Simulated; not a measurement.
# CdWO4: from the start to rest, part 2 of 2

Aim: in CdWO4, a crystal from a database, its volume scaled a little, relax cell and atoms, then read levels, charges and fields where it ends.

DFT, PBE, with U_eff = 2.76 eV on W d, U_eff = 6.4 eV on O p, collinear spin, plane waves, PAW. Relaxing cell and atoms.

**3. More of the same log**

The log, continued:

```text
relax step   6: F+E_penalty+E_count = -41793.55973470 eV  Δ(F+E_penalty+E_count) = +8.665e-4 eV  max|allowed force component| = 1.509e-2 eV/Å  Δτ_max = 0.0039 Å  P = +0.000 GPa  Ω = 152.936 Å³  energy of the carried Pulay correction = -3.354e-2 eV  (6 SCF iters, dr2 threshold 3.34e-7 eV, accepted)
relax step   7: F+E_penalty+E_count = -41793.56015747 eV  Δ(F+E_penalty+E_count) = -4.228e-4 eV  max|allowed force component| = 9.699e-3 eV/Å  Δτ_max = 0.0016 Å  P = -0.001 GPa  Ω = 152.856 Å³  energy of the carried Pulay correction = -3.322e-2 eV  (7 SCF iters, dr2 threshold 1.42e-8 eV, accepted)
relax step   8: F+E_penalty+E_count = -41793.60548587 eV  Δ(F+E_penalty+E_count) = -4.533e-2 eV  max|allowed force component| = 8.685e-3 eV/Å  Δτ_max = 0.0000 Å  P = +0.467 GPa  Ω = 152.856 Å³  stress off target by 5.37e-1 GPa  SCF on the basis re-selected at this cell (its energy is not comparable with the rows above)  (7 SCF iters)
relax step   9: F+E_penalty+E_count = -41793.60434031 eV  Δ(F+E_penalty+E_count) = +1.146e-3 eV  max|allowed force component| = 2.074e-2 eV/Å  Δτ_max = 0.0031 Å  P = +0.000 GPa  Ω = 153.350 Å³  energy of the carried Pulay correction = -2.013e-3 eV  (5 SCF iters, dr2 threshold 7.22e-7 eV, accepted)
relax step  10: F+E_penalty+E_count = -41793.60394776 eV  Δ(F+E_penalty+E_count) = +3.926e-4 eV  max|allowed force component| = 1.593e-2 eV/Å  Δτ_max = 0.0029 Å  P = +0.015 GPa  Ω = 153.463 Å³  energy of the carried Pulay correction = -2.480e-3 eV  (6 SCF iters, dr2 threshold 2.69e-8 eV, accepted)
relax step  11: F+E_penalty+E_count = -41793.60402102 eV  Δ(F+E_penalty+E_count) = -7.326e-5 eV  max|allowed force component| = 1.995e-3 eV/Å  Δτ_max = 0.0007 Å  P = -0.002 GPa  Ω = 153.450 Å³  energy of the carried Pulay correction = -2.425e-3 eV  (5 SCF iters, dr2 threshold 1.59e-8 eV, accepted)
iter 1 solved again at ethr=2.30e-7 eV; its pass at ethr=3.10e-3 eV (dr2=2.67e-4 eV) is discarded
SCF iter   1: F=—  HF=-41793.606133 eV  |F-HF|=—  |Δ(HF+E_count)|=         —  Δρ=3.35e-5 (↑3.35e-5 ↓3.35e-5)  dr2=3.83e-7  dr2_m=0.00e0  M=0.000 μB ∫|m|=0.000 μB  β_m=0.30  ethr=2.30e-7  ⟨swp⟩=3.0  Hψ=9173  notcnv=0
spin=Collinear: Resta preconditioning applied to the charge; magnetization (m = ρ↑ − ρ↓) channel mixes plain (no charge-response kernel on spin).
SCF iter   2: F=—  HF=-41793.606175 eV  |F-HF|=—  |Δ(HF+E_count)|=   4.18e-5  Δρ=2.32e-5 (↑2.32e-5 ↓2.32e-5)  dr2=1.57e-7  dr2_m=0.00e0  M=0.000 μB ∫|m|=0.000 μB  β_m=0.49  ethr=3.31e-10  ⟨swp⟩=3.2  Hψ=2916  notcnv=0
SCF iter   3: F=—  HF=-41793.606218 eV  |F-HF|=—  |Δ(HF+E_count)|=   4.28e-5  Δρ=7.83e-6 (↑7.83e-6 ↓7.83e-6)  dr2=2.49e-8  dr2_m=0.00e0  M=0.000 μB ∫|m|=0.000 μB  β_m=0.53  ethr=1.35e-10  ⟨swp⟩=2.6  Hψ=2301  notcnv=0
SCF iter   4: F=—  HF=-41793.606223 eV  |F-HF|=—  |Δ(HF+E_count)|=   5.11e-6  Δρ=6.69e-7 (↑6.69e-7 ↓6.69e-7)  dr2=2.06e-9  dr2_m=0.00e0  M=0.000 μB ∫|m|=0.000 μB  β_m=0.62  ethr=2.15e-11  ⟨swp⟩=2.0  Hψ=2236  notcnv=0
SCF iter   5: F=—  HF=-41793.606223 eV  |F-HF|=—  |Δ(HF+E_count)|=   1.00e-8  Δρ=1.88e-7 (↑1.88e-7 ↓1.88e-7)  dr2=3.03e-10  dr2_m=0.00e0  M=0.000 μB ∫|m|=0.000 μB  β_m=0.68  ethr=1.78e-12  ⟨swp⟩=2.8  Hψ=2621  notcnv=0
SCF iter   6: F=-41793.606223 eV  HF=-41793.606223 eV  |F-HF|=1.24e-10  |Δ(HF+E_count)|=  2.98e-10  Δρ=8.77e-8 (↑8.77e-8 ↓8.77e-8)  dr2=6.71e-11  dr2_m=0.00e0  M=0.000 μB ∫|m|=0.000 μB  ethr=1.00e-12  ⟨swp⟩=6.7  Hψ=6575  notcnv=0
SCF 12 converged in 6 iterations: F = -41793.606223 eV  dr2 = 6.71e-11
relax step  12: F+E_penalty+E_count = -41793.60622265 eV  Δ(F+E_penalty+E_count) = -2.202e-3 eV  max|allowed force component| = 2.134e-3 eV/Å  Δτ_max = 0.0000 Å  P = +0.009 GPa  Ω = 153.450 Å³  stress off target by 1.65e-2 GPa  SCF on the basis re-selected at this cell (its energy is not comparable with the rows above)  (6 SCF iters)
basis re-selected at this cell: Δ(F+E_penalty+E_count) = -2.202e-3 eV, ΔP = +0.011 GPa vs the last step (what re-selecting the basis moved, of the pressure what is left beyond the Pulay correction that the steps carried, after the strain that the cell walked since its last selection, with what the two solves' SCF thresholds leave and, on support functions, any second-order correction that the steps lacked; it is no measure of the basis error at this ecutwfc). This SCF's stress stands 1.65e-2 GPa from its target on what of the cell is left free (relax.cell.stress_tol is 5.00e-2 GPa) and its largest allowed force component is 2.13e-3 eV/Å (relax.f_tol is 1.00e-2 eV/Å): within both
SCF converged after 6 iterations
Magnetization: 0.0000 μB (58.0000 up, 58.0000 down)
Absolute magnetization: 0.0000 μB (∫|ρ↑−ρ↓|)
Spin contamination: 0.0000 ħ² per cell (⟨S²⟩ above its minimum at these occupations)
Per-site moments (μB) at R_I (Å): [(0.0, 0.9254801012502603), (0.0, 0.9254801012502599), (0.0, 0.7401771743454137), (0.0, 0.7401771743454134), (0.0, 0.7940688697786008), (0.0, 0.7940688697786016), (0.0, 0.7940688697786012), (0.0, 0.794068869778601), (0.0, 0.7401771743454137), (0.0, 0.7401771743454137), (0.0, 0.7401771743454136), (0.0, 0.7401771743454134)]
Free energy (F): -41793.606223 eV
Harris-Foulkes:  -41793.606223 eV  (|F-HF|=1.24e-10)
Internal energy: -41793.606223 eV  (E = F + TS)
E sigma→0 (E₀):  -41793.606223 eV
Entropy (-TS):   -0.000000 eV (-0.000 meV/atom)
Fermi energy:    9.226082 eV
--- Per-component energies (eV) ---
  E_band       = -1464.230679
  E_kinetic    = 3305.195907
  E_local      = -11497.488748  (includes V_loc(G=0)·N_el)
  E_nonlocal   = 451.365132
  E_hartree    = 4826.303496
  E_xc         = -1470.652679
  E_vxc        = -1664.217298  (∫ρ·V_xc dr)
  E_hubbard    = 25.701161  (on-site DFT+U / exact-exchange correction)
  E_vhub       = -88.191351  (the Hubbard potential's part of the band-sum identity)
  E_paw        = -26561.427139  (= ΣΔE_a)
  E_vpaw       = -1623.521401  (= ΣTr[D̂ρ^β])
  E_aug_tail   = 0.020019  (compensation charges beyond the density's cutoff)
  E_ewald      = -10872.623371
  E_smearing   = -0.000000  (= −TS)
  E_closure    = 0.000000  (closes the sum)
  Σ components = -41793.606223   (vs F -41793.606223, Δ=0.00e0)
--- Forces (eV/Å), atoms counted from 1 ---
  atom   1  Cd     0.00000000     0.00136101    -0.00000000
  atom   2  Cd    -0.00000000    -0.00136101     0.00000000
  atom   3  W      0.00000000     0.00213394    -0.00000000
  atom   4  W     -0.00000000    -0.00213394     0.00000000
  atom   5  O      0.00199412    -0.00062820    -0.00175305
  atom   6  O     -0.00199412    -0.00062820     0.00175305
  atom   7  O     -0.00199412     0.00062820     0.00175305
  atom   8  O      0.00199412     0.00062820    -0.00175305
  atom   9  O      0.00086175    -0.00158752    -0.00022226
  atom  10  O     -0.00086175    -0.00158752     0.00022226
  atom  11  O     -0.00086175     0.00158752     0.00022226
  atom  12  O      0.00086175     0.00158752    -0.00022226
  max |Σ_I F_I| component: 9.22e-19 eV/Å
--- Stress (GPa, compression-positive) ---
        0.005116       0.000000      -0.010277
        0.000000       0.016526      -0.000000
       -0.010277      -0.000000       0.005346
  P = ⅓ Tr σ = 0.0090 GPa (0.090 kbar)
--- Band table (eV; the first three rows and the last of 40) ---
  k-point 0 ↑: bands = ["-90.9034", "-90.9032", "-67.2090", "-67.2013", "-52.0212", "-52.0180", "-52.0050", "-52.0006", "-51.9780", "-51.9777", "-31.3904", "-31.3654", "-31.3352", "-31.2927", "-31.2910", "-31.2359", "-8.8422", "-7.6532", "-7.4566", "-7.3810", "-7.3456", "-7.2313", "-6.9869", "-6.7747", "1.6634", "1.6820", "1.8024", "2.1542", "2.1659", "2.2886", "2.3208", "2.3497", "2.7462", "2.9778", "3.0768", "3.1820", "3.3081", "3.6096", "3.6775", "3.7822", "3.9326", "3.9907", "4.4967", "4.7907", "4.8049", "5.3157", "5.3767", "5.5547", "5.6407", "5.8834", "5.9034", "5.9115", "6.3167", "6.3329", "6.4203", "6.5248", "6.7718", "7.1121", "11.4257", "11.6189", "11.6572", "11.7093", "12.2562", "12.6439", "13.2505", "14.7471", "15.9506", "16.0843", "16.3571", "16.7741", "18.7930", "18.8381", "18.9742", "19.4724"]
  k-point 1 ↑: bands = ["-90.9035", "-90.9033", "-67.2076", "-67.2022", "-52.0209", "-52.0186", "-52.0041", "-52.0011", "-51.9780", "-51.9778", "-31.3911", "-31.3747", "-31.3270", "-31.3039", "-31.2738", "-31.2404", "-8.6624", "-7.7195", "-7.6346", "-7.5207", "-7.2132", "-7.1286", "-7.0110", "-6.8083", "1.6505", "1.7470", "1.9555", "2.0784", "2.1330", "2.2813", "2.3830", "2.4196", "2.6481", "2.8776", "2.9359", "3.2716", "3.2949", "3.4714", "3.6280", "3.8554", "3.9999", "4.2389", "4.6740", "4.7404", "4.7835", "5.1619", "5.2512", "5.3026", "5.5216", "5.7760", "5.9037", "5.9878", "6.2080", "6.3178", "6.4793", "6.7194", "6.9858", "7.2910", "11.4688", "11.5522", "11.5872", "11.6769", "12.2058", "12.2857", "13.8541", "14.6838", "15.3969", "16.5150", "16.6531", "16.8133", "18.4213", "18.7432", "18.9581", "19.6421"]
  k-point 2 ↑: bands = ["-90.9035", "-90.9035", "-67.2047", "-67.2047", "-52.0198", "-52.0198", "-52.0024", "-52.0024", "-51.9779", "-51.9779", "-31.3870", "-31.3870", "-31.3148", "-31.3148", "-31.2539", "-31.2539", "-8.2070", "-8.2070", "-7.6056", "-7.6056", "-7.1640", "-7.1640", "-6.8855", "-6.8855", "1.6949", "1.6949", "1.8982", "1.8982", "2.1931", "2.1931", "2.6927", "2.6927", "2.8687", "2.8687", "3.0383", "3.0383", "3.1849", "3.1849", "3.9521", "3.9521", "4.0610", "4.0610", "4.4624", "4.4624", "4.8218", "4.8218", "5.3346", "5.3346", "5.5880", "5.5880", "5.9415", "5.9415", "6.4022", "6.4022", "6.6433", "6.6433", "7.2693", "7.2693", "11.5495", "11.5495", "11.6958", "11.6958", "11.9121", "11.9121", "14.4965", "14.4965", "15.7701", "15.7701", "16.9667", "16.9667", "18.3640", "18.3640", "19.4068", "19.4068"]
  k-point 19 ↓: bands = ["-90.9033", "-90.9033", "-67.2053", "-67.2053", "-52.0199", "-52.0199", "-52.0025", "-52.0025", "-51.9781", "-51.9781", "-31.3881", "-31.3881", "-31.3158", "-31.3158", "-31.2537", "-31.2537", "-8.1260", "-8.1260", "-7.6023", "-7.6023", "-7.2417", "-7.2417", "-6.9248", "-6.9248", "1.8571", "1.8571", "2.0577", "2.0577", "2.1869", "2.1869", "2.3808", "2.3808", "2.8541", "2.8541", "3.0707", "3.0707", "3.1118", "3.1118", "3.7808", "3.7808", "4.3456", "4.3456", "4.4946", "4.4946", "4.7510", "4.7510", "5.2181", "5.2181", "5.7531", "5.7531", "6.1275", "6.1275", "6.2615", "6.2615", "6.5517", "6.5517", "6.9778", "6.9778", "11.5168", "11.5168", "11.8884", "11.8884", "12.2305", "12.2305", "14.3025", "14.3025", "15.9964", "15.9964", "16.6801", "16.6801", "18.5465", "18.5465", "18.9951", "18.9951"]
Occupation matrices written to <dir>
--- Relaxed structure (10 steps of the walk, 10 accepted, 2 SCFs on fresh bases) ---
  F+E_penalty+E_count = -41793.60622265 eV   max|allowed force component| = 2.134e-3 eV/Å   (the final SCF, on the basis selected at the relaxed cell)
  cell:  # Å, volume = 153.4503 Å³
    - [5.053122857250728, 1.3483324156222717e-18, 0.006072349364567984]
    - [1.5697848244247374e-18, 5.935188407110939, 2.551488318565735e-17]
    - [-0.12720529061677754, 2.2046105205675076e-17, 5.1163502711892495]
  atoms:
    - { symbol: Cd, position: [0.49999999999999994, 0.6869387879466207, 0.25000000000000006] }
    - { symbol: Cd, position: [0.49999999999999994, 0.3130612120533792, 0.7500000000000001] }
    - { symbol: W, position: [1.734723475976807e-18, 0.17307583159624, 0.25000000000000006] }
    - { symbol: W, position: [0.0, 0.8269241684037597, 0.75] }
    - { symbol: O, position: [0.19684053362301182, 0.09830198027783345, 0.9444267951033256] }
    - { symbol: O, position: [0.8031594663769881, 0.09830198027783345, 0.5555732048966747] }
    - { symbol: O, position: [0.8031594663769881, 0.9016980197221666, 0.05557320489667437] }
    - { symbol: O, position: [0.1968405336230118, 0.9016980197221666, 0.44442679510332556] }
    - { symbol: O, position: [0.2440449532043995, 0.36241781044209687, 0.3848605218494464] }
    - { symbol: O, position: [0.7559550467956004, 0.3624178104420968, 0.11513947815055368] }
    - { symbol: O, position: [0.7559550467956003, 0.637582189557903, 0.6151394781505539] }
    - { symbol: O, position: [0.24404495320439948, 0.6375821895579031, 0.8848605218494465] }
--- Löwdin populations: 12 sites ---
  site symbol       q [e]    m [muB]
     0     Cd     18.4064     0.0000
     1     Cd     18.4064     0.0000
     2      W     11.7695     0.0000
     3      W     11.7695     0.0000
     4      O      6.9164     0.0000
     5      O      6.9164     0.0000
     6      O      6.9164     0.0000
     7      O      6.9164     0.0000
     8      O      6.8382     0.0000
     9      O      6.8382     0.0000
    10      O      6.8382     0.0000
    11      O      6.8382     0.0000
  spilling = 0.005431 (of n_electrons = 116.000000)
--- Bader charges: 12 sites ---
  site symbol  charge [e]  shift [e]    m [muB]
     0     Cd      1.4722     0.0024     0.0000
     1     Cd      1.4722     0.0024     0.0000
     2      W      3.3743     0.0072     0.0000
     3      W      3.3743     0.0072     0.0000
     4      O     -1.2679     0.0002     0.0000
     5      O     -1.2679     0.0002     0.0000
     6      O     -1.2679     0.0002     0.0000
     7      O     -1.2679     0.0002     0.0000
     8      O     -1.1553     0.0022     0.0000
     9      O     -1.1553     0.0022     0.0000
    10      O     -1.1553     0.0022     0.0000
    11      O     -1.1553     0.0022     0.0000
  estimated error of the sums over rays = 7.8e-4 e
```

Run time: 1.8 min. Hardware: 2 threads of an x86-64 CPU, shared host; peak memory 0.84 GiB.

The steps of the relaxation:

```
step  energy from step 1 (eV/cell)  largest force component (eV/Å)  pressure (GPa)  volume (Å³)
   1                        0.0000                          0.9602           12.57       144.82
   2                       -0.2781                          0.4773           -1.48       154.15
   3                       -0.2986                          0.1906           -0.47       153.29
   4                       -0.3077                          0.1331            0.08       152.82
   5                       -0.3130                          0.0244            0.26       152.67
   6                       -0.3121                          0.0151            0.00       152.94
   7                       -0.3125                          0.0097            0.00       152.86
   8                       -0.3579                          0.0087            0.47       152.86
   9                       -0.3567                          0.0207            0.00       153.35
  10                       -0.3563                          0.0159            0.01       153.46
  11                       -0.3564                          0.0020            0.00       153.45
  12                       -0.3586                          0.0021            0.01       153.45
```

Step 1 is the start. Steps 8, 12 repeat the geometry before on a plane-wave basis chosen anew for that cell, so the energy can jump there without any move; the table keeps such jumps.

| input's cell | before | after | change |
| --- | --- | --- | --- |
| a (Å) | 4.979 | 5.053 | +1.5 % |
| b (Å) | 5.797 | 5.935 | +2.4 % |
| c (Å) | 5.019 | 5.118 | +2.0 % |
| β (°) | 91.50 | 91.36 | -0.14° |
| volume (Å³/atom) | 12.07 | 12.79 | +6.0 % |

The largest move, 0.07 Å, apart from the change of the cell, is shared by several atoms, Cd2 among them.

**4. Total and projected density of states**

Counts of states in windows (eV from the Fermi level; tetrahedra), total and projected:

```
from    to  total  Cd d   O p   W d
-8.0  -7.0   9.53  3.78  4.19  1.16
-7.0  -6.0  14.45  8.53  4.59  0.93
-6.0  -5.0  10.87  4.09  5.03  1.22
-5.0  -4.0   9.68  1.36  6.71  1.10
-4.0  -3.0  11.90  0.95  9.79  0.68
-3.0  -2.0  10.82  1.02  9.31  0.21
-2.0  -1.0   0.71  0.10  0.58  0.01
-1.0   0.0   0.00  0.00  0.00  0.00
 0.0   1.0   0.00  0.00  0.00  0.00
 1.0   2.0   0.40  0.00  0.07  0.29
 2.0   3.0   8.81  0.02  2.21  5.80
 3.0   4.0   2.79  0.01  0.86  1.70
 4.0   5.0   1.32  0.00  0.18  0.25
 5.0   6.0   2.68  0.00  0.46  0.97
```

On the mesh the valence top lies at -1.91 eV and the conduction bottom at 1.89 eV on this scale.

**5. How the electrons are shared**

By element, from the tables in the log (a charge is positive for electrons lost): Löwdin charges also hold the electrons that the projection spills.

```
element  atoms  Bader charge (e)  Bader volume (Å³)  Löwdin charge (e)
     Cd      2             +1.47               14.1              +1.59
      W      2             +3.37                8.7              +2.23
      O      8    -1.27 to -1.16       13.1 to 13.8     -0.92 to -0.84
```

Löwdin charges rest on a small set of atomic orbitals that misses 0.5 % of the electrons, so they need not add up to the cell's charge and can differ from Bader's even in sign.

Occupation eigenvalues of the Hubbard shells (the six least like closed shells):

```
atom  shell  spin               eigenvalues
  W3      d    up  0.30 0.30 0.31 0.37 0.38
  W3      d  down  0.30 0.30 0.31 0.37 0.38
  W4      d    up  0.30 0.30 0.31 0.37 0.38
  W4      d  down  0.30 0.30 0.31 0.37 0.38
  O9      p    up            0.82 0.84 0.86
  O9      p  down            0.82 0.84 0.86
 O10      p    up            0.82 0.84 0.86
 O10      p  down            0.82 0.84 0.86
 O11      p    up            0.82 0.84 0.86
 O11      p  down            0.82 0.84 0.86
 O12      p    up            0.82 0.84 0.86
 O12      p  down            0.82 0.84 0.86
```

**6. Maps of the fields**

Maps in the plane spanned by a and c at height 0.902 along b (axes of the input's cell), one cell: a runs left to right (15 points from zero), c bottom to top (16 points), 91° apart. Near the nuclei they are pseudo-fields.

Valence density. Values in e/Å³, 16 rows by 15 columns:
```
0.50 0.34 0.28 0.23 0.16 0.08 0.04 0.03 0.04 0.13 0.44 1.25 2.06 1.60 0.86
1.71 1.27 0.53 0.27 0.15 0.08 0.04 0.02 0.03 0.06 0.17 0.38 0.63 0.82 1.30
4.20 3.38 1.18 0.28 0.12 0.06 0.03 0.02 0.02 0.03 0.07 0.15 0.32 1.07 3.05
5.13 4.24 1.52 0.28 0.11 0.05 0.02 0.01 0.01 0.02 0.05 0.11 0.28 1.52 4.24
4.20 3.05 1.07 0.32 0.15 0.07 0.03 0.02 0.02 0.03 0.06 0.12 0.28 1.18 3.38
1.71 1.30 0.82 0.63 0.38 0.17 0.06 0.03 0.02 0.04 0.08 0.15 0.27 0.53 1.27
0.50 0.86 1.60 2.06 1.25 0.44 0.13 0.04 0.03 0.04 0.08 0.16 0.23 0.28 0.34
0.39 1.26 4.08 6.01 3.81 0.95 0.22 0.07 0.04 0.04 0.07 0.12 0.17 0.17 0.19
0.37 1.53 5.61 7.70 5.19 1.23 0.27 0.09 0.05 0.04 0.06 0.08 0.10 0.11 0.14
0.28 1.03 3.48 5.01 2.94 0.81 0.23 0.10 0.07 0.06 0.05 0.06 0.07 0.08 0.11
0.18 0.45 1.00 1.31 0.83 0.35 0.16 0.12 0.10 0.08 0.07 0.08 0.10 0.10 0.11
0.14 0.18 0.27 0.30 0.23 0.15 0.12 0.13 0.13 0.12 0.15 0.23 0.30 0.27 0.18
0.18 0.11 0.10 0.10 0.08 0.07 0.08 0.10 0.12 0.16 0.35 0.83 1.31 1.00 0.45
0.28 0.11 0.08 0.07 0.06 0.05 0.06 0.07 0.10 0.23 0.81 2.94 5.01 3.48 1.03
0.37 0.14 0.11 0.10 0.08 0.06 0.04 0.05 0.09 0.27 1.23 5.19 7.70 5.61 1.53
0.39 0.19 0.17 0.17 0.12 0.07 0.04 0.04 0.07 0.22 0.95 3.81 6.01 4.08 1.26
```

ELF. Ten even steps from '0' (0.00) to '9' (0.84):
```
101210000589994
541110000157633
895000000011138
796000000000069
883111000000059
533675100001114
149998500001210
398699610001210
597289610000100
499899300000000
279996100000000
025641011014652
200000000169997
400000000399899
500100001698279
301210001699689
```

Atoms within 0.2 Å of the plane, in fractions of a and c: O at (0.80, 0.06), O at (0.20, 0.44).

Along short contacts, where the density is least:

```
contact  length (Å)  minimum at (fraction)  density (e/Å³)   ELF
  W3–O9       1.794   deep in a PAW sphere               –     –
 Cd1–O7       2.244                   0.53           0.419  0.12
```

```
fraction  W3–O9  Cd1–O7
     0.2   5.29    11.5
     0.3   4.27    3.97
     0.4   2.49    1.01
     0.5   1.52   0.432
     0.6   1.71   0.575
     0.7      3     1.4
     0.8   5.25    3.79
```

(Smooth valence density in e/Å³ at fractions of each contact.)

**7. Outcome**

What follows sums up all 2 parts.

```
                            quantity                                                                      value
                               moves                                                                          9
                       energy gained                                                              25.9 meV/atom
                        largest move                                                                0.07 Å (Cd)
space group (0.01 Å), before / after                                                                P2/c / P2/c
                                cell  a = 5.053 Å, b = 5.935 Å, c = 5.118 Å, α = 90.00°, β = 91.36°, γ = 90.00°
                              volume                                                     12.79 Å³/atom (+6.0 %)
                 pressure at the end                                                                   0.01 GPa
                          gap (mesh)                                                          3.80 eV, indirect
                    least direct gap                                                                    3.81 eV
                       Bader charges                                      Cd +1.47, W +3.37, O -1.27 to -1.16 e
                             moments                                                                       none
```

The volume grew by 6.0 %, and the largest move of an atom is 0.07 Å apart from the change of the cell; the energy fell by 25.9 meV per atom. The run held to 4 symmetry operations, so a lower structure without them is not ruled out. The levels show a gap of 3.80 eV, with the least direct gap at 3.81 eV; within 0.7 eV of the edges the states project mainly on O p (83 %) and Cd d (13 %) below and W d (69 %) and O p (22 %) above. Spin-orbit coupling is left out, and with elements this heavy it can move the gap by tenths of an eV. W loses most charge (+3.37 e on average) and O gains most (-1.21 e). The state carries no moments.

Caveats: an input typed no starting moments.
